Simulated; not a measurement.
This is a relaxation of cell and atoms with the program on a 16-atom cell of ZnSnN2 (Pna2_1) from a materials database; the level of theory is r2SCAN. It starts from the PBE minimum.

```yaml
crystal:
  lattice:
    - [5.9057652965, 0.0, 0.0]
    - [0.0, 6.8044095926, 0.0]
    - [0.0, 0.0, 5.5361405238]
  atoms:
    - { symbol: Zn, position: [0.5829339183, 0.8749867665, 0.9988885569] }
    - { symbol: Zn, position: [0.4170660817, 0.1250132335, 0.4988885569] }
    - { symbol: Zn, position: [0.9170660817, 0.3749867665, 0.4988885569] }
    - { symbol: Zn, position: [0.0829339183, 0.6250132335, 0.9988885569] }
    - { symbol: Sn, position: [0.5873749636, 0.3750194882, 0.9993244909] }
    - { symbol: Sn, position: [0.4126250364, 0.6249805118, 0.4993244909] }
    - { symbol: Sn, position: [0.9126250364, 0.8750194882, 0.4993244909] }
    - { symbol: Sn, position: [0.0873749636, 0.1249805118, 0.9993244909] }
    - { symbol: "N", position: [0.5824840241, 0.3740217423, 0.3782912608] }
    - { symbol: "N", position: [0.4175159759, 0.6259782577, 0.8782912608] }
    - { symbol: "N", position: [0.9175159759, 0.8740217423, 0.8782912608] }
    - { symbol: "N", position: [0.0824840241, 0.1259782577, 0.3782912608] }
    - { symbol: "N", position: [0.5802894228, 0.8760650403, 0.3734967013] }
    - { symbol: "N", position: [0.4197105772, 0.1239349597, 0.8734967013] }
    - { symbol: "N", position: [0.9197105772, 0.3760650403, 0.8734967013] }
    - { symbol: "N", position: [0.0802894228, 0.6239349597, 0.3734967013] }
kpoints:
  mp_grid: { grid: [4, 4, 4] }
hamiltonian:
  xc: r2scan
scf:
  occupations: { method: fermi_dirac, width: 0.02 }
relax:
  f_tol: 0.005
  cell: {}
```

The trajectory has 5 recorded frames, each with positions in Å and forces in eV/Å. The last, and any step after a large change of cell, is solved on a basis re-selected at its cell; pressure is positive in compression.

Step 1: energy 0.0 meV/atom from step 1, largest force component 0.111 eV/Å, pressure -4.75 GPa
```xyz
16
Lattice="5.9058 0.0000 0.0000 0.0000 6.8044 0.0000 0.0000 0.0000 5.5361" Properties=species:S:1:pos:R:3:forces:R:3 pbc="T T T"
Zn    3.4427    5.9538    5.5300   -0.0103   -0.0004   -0.0021
Zn    2.4631    0.8506    2.7619    0.0103    0.0004   -0.0021
Zn    5.4160    2.5516    2.7619    0.0103   -0.0004   -0.0021
Zn    0.4898    4.2528    5.5300   -0.0103    0.0004   -0.0021
Sn    3.4689    2.5518    5.5324    0.0057    0.0015   -0.0079
Sn    2.4369    4.2526    2.7643   -0.0057   -0.0015   -0.0079
Sn    5.3897    5.9540    2.7643   -0.0057    0.0015   -0.0079
Sn    0.5160    0.8504    5.5324    0.0057   -0.0015   -0.0079
N     3.4400    2.5450    2.0943   -0.0620    0.1114   -0.0849
N     2.4658    4.2594    4.8623    0.0620   -0.1114   -0.0849
N     5.4186    5.9472    4.8623    0.0620    0.1114   -0.0849
N     0.4871    0.8572    2.0943   -0.0620   -0.1114   -0.0849
N     3.4271    5.9611    2.0677    0.0678   -0.1115    0.0949
N     2.4787    0.8433    4.8358   -0.0678    0.1115    0.0949
N     5.4316    2.5589    4.8358   -0.0678   -0.1115    0.0949
N     0.4742    4.2455    2.0677    0.0678    0.1115    0.0949
```

Q: Estimate where the relaxation ends.

A:
Step 2: energy -6.7 meV/atom from step 1, largest force component 0.055 eV/Å, pressure -0.44 GPa
```xyz
16
Lattice="5.8542 0.0000 0.0000 0.0000 6.7453 0.0000 0.0000 0.0000 5.4777" Properties=species:S:1:pos:R:3:forces:R:3 pbc="T T T"
Zn    3.4129    5.9020    5.4702   -0.0144    0.0032    0.0054
Zn    2.4412    0.8433    2.7314    0.0144   -0.0032    0.0054
Zn    5.3683    2.5294    2.7314    0.0144    0.0032    0.0054
Zn    0.4858    4.2159    5.4702   -0.0144   -0.0032    0.0054
Sn    3.4387    2.5295    5.4732    0.0230   -0.0064   -0.0060
Sn    2.4154    4.2157    2.7344   -0.0230    0.0064   -0.0060
Sn    5.3425    5.9022    2.7344   -0.0230   -0.0064   -0.0060
Sn    0.5117    0.8431    5.4732    0.0230    0.0064   -0.0060
N     3.4069    2.5285    2.0690    0.0271   -0.0546    0.0435
N     2.4473    4.2167    4.8078   -0.0271    0.0546    0.0435
N     5.3743    5.9012    4.8078   -0.0271   -0.0546    0.0435
N     0.4798    0.8441    2.0690    0.0271    0.0546    0.0435
N     3.3998    5.9036    2.0511   -0.0249    0.0524   -0.0428
N     2.4544    0.8417    4.7899    0.0249   -0.0524   -0.0428
N     5.3815    2.5310    4.7899    0.0249    0.0524   -0.0428
N     0.4727    4.2143    2.0511   -0.0249   -0.0524   -0.0428
```

Step 3: energy -6.9 meV/atom from step 1, largest force component 0.024 eV/Å, pressure -0.02 GPa
```xyz
16
Lattice="5.8465 0.0000 0.0000 0.0000 6.7346 0.0000 0.0000 0.0000 5.4752" Properties=species:S:1:pos:R:3:forces:R:3 pbc="T T T"
Zn    3.4067    5.8924    5.4683   -0.0041    0.0011    0.0035
Zn    2.4398    0.8422    2.7307    0.0041   -0.0011    0.0035
Zn    5.3630    2.5251    2.7307    0.0041    0.0011    0.0035
Zn    0.4835    4.2095    5.4683   -0.0041   -0.0011    0.0035
Sn    3.4375    2.5257    5.4713    0.0025    0.0042    0.0008
Sn    2.4090    4.2088    2.7337   -0.0025   -0.0042    0.0008
Sn    5.3322    5.8930    2.7337   -0.0025    0.0042    0.0008
Sn    0.5143    0.8416    5.4713    0.0025   -0.0042    0.0008
N     3.4051    2.5229    2.0703    0.0065   -0.0218    0.0112
N     2.4414    4.2117    4.8079   -0.0065    0.0218    0.0112
N     5.3647    5.8901    4.8079   -0.0065   -0.0218    0.0112
N     0.4818    0.8444    2.0703    0.0065    0.0218    0.0112
N     3.3918    5.8960    2.0471   -0.0094    0.0240   -0.0155
N     2.4547    0.8386    4.7847    0.0094   -0.0240   -0.0155
N     5.3780    2.5287    4.7847    0.0094    0.0240   -0.0155
N     0.4685    4.2059    2.0471   -0.0094   -0.0240   -0.0155
```

Step 4: energy -6.9 meV/atom from step 1, largest force component 0.005 eV/Å, pressure -0.01 GPa
```xyz
16
Lattice="5.8473 0.0000 0.0000 0.0000 6.7333 0.0000 0.0000 0.0000 5.4732" Properties=species:S:1:pos:R:3:forces:R:3 pbc="T T T"
Zn    3.4071    5.8916    5.4668    0.0029   -0.0023   -0.0031
Zn    2.4402    0.8416    2.7302   -0.0029    0.0023   -0.0031
Zn    5.3638    2.5250    2.7302   -0.0029   -0.0023   -0.0031
Zn    0.4834    4.2083    5.4668    0.0029    0.0023   -0.0031
Sn    3.4391    2.5256    5.4688   -0.0022   -0.0008    0.0013
Sn    2.4082    4.2077    2.7322    0.0022    0.0008    0.0013
Sn    5.3318    5.8922    2.7322    0.0022   -0.0008    0.0013
Sn    0.5155    0.8410    5.4688   -0.0022    0.0008    0.0013
N     3.4056    2.5208    2.0705    0.0032    0.0018   -0.0012
N     2.4417    4.2125    4.8071   -0.0032   -0.0018   -0.0012
N     5.3653    5.8874    4.8071   -0.0032    0.0018   -0.0012
N     0.4820    0.8458    2.0705    0.0032   -0.0018   -0.0012
N     3.3907    5.8964    2.0452    0.0022   -0.0046    0.0030
N     2.4566    0.8369    4.7818   -0.0022    0.0046    0.0030
N     5.3803    2.5298    4.7818   -0.0022   -0.0046    0.0030
N     0.4670    4.2035    2.0452    0.0022    0.0046    0.0030
```

Step 5: energy -6.7 meV/atom from step 1, largest force component 0.005 eV/Å, pressure -0.01 GPa
```xyz
16
Lattice="5.8473 0.0000 0.0000 0.0000 6.7333 0.0000 0.0000 0.0000 5.4732" Properties=species:S:1:pos:R:3:forces:R:3 pbc="T T T"
Zn    3.4071    5.8916    5.4668    0.0029   -0.0023   -0.0031
Zn    2.4402    0.8416    2.7302   -0.0029    0.0023   -0.0031
Zn    5.3638    2.5250    2.7302   -0.0029   -0.0023   -0.0031
Zn    0.4834    4.2083    5.4668    0.0029    0.0023   -0.0031
Sn    3.4391    2.5256    5.4688   -0.0022   -0.0008    0.0013
Sn    2.4082    4.2077    2.7322    0.0022    0.0008    0.0013
Sn    5.3318    5.8922    2.7322    0.0022   -0.0008    0.0013
Sn    0.5155    0.8410    5.4688   -0.0022    0.0008    0.0013
N     3.4056    2.5208    2.0705    0.0032    0.0018   -0.0013
N     2.4417    4.2125    4.8071   -0.0032   -0.0018   -0.0013
N     5.3653    5.8874    4.8071   -0.0032    0.0018   -0.0013
N     0.4820    0.8458    2.0705    0.0032   -0.0018   -0.0013
N     3.3907    5.8964    2.0452    0.0022   -0.0046    0.0030
N     2.4566    0.8369    4.7818   -0.0022    0.0046    0.0030
N     5.3803    2.5298    4.7818   -0.0022   -0.0046    0.0030
N     0.4670    4.2035    2.0452    0.0022    0.0046    0.0030
```

In 4 steps the volume changed by -3.1 %; between the first SCF and the last, each on a basis chosen for its cell, the energy fell by 6.7 meV an atom. At the end: space group Pna2_1 (No. 33), orthorhombic; a = 5.847 Å, b = 6.733 Å, c = 5.473 Å in the conventional setting, 13.47 Å³ an atom. Around Zn lie 4 N at 2.05–2.07 Å; around Sn lie 4 N at 2.06–2.08 Å; around N lie 2 Zn at 2.05–2.07 Å and 2 Sn at 2.07–2.08 Å; around N lie 2 Zn at 2.05 Å and 2 Sn at 2.06–2.07 Å.

Q: It took 11 s on 1 × NVIDIA H100 80GB HBM3 with 2 threads of AMD EPYC 7R13 Processor (Zen 3), on a shared host. What peak of host memory did it reach?

A: About 1.3 GiB.

Spin-unpolarised throughout; all numbers are computed.
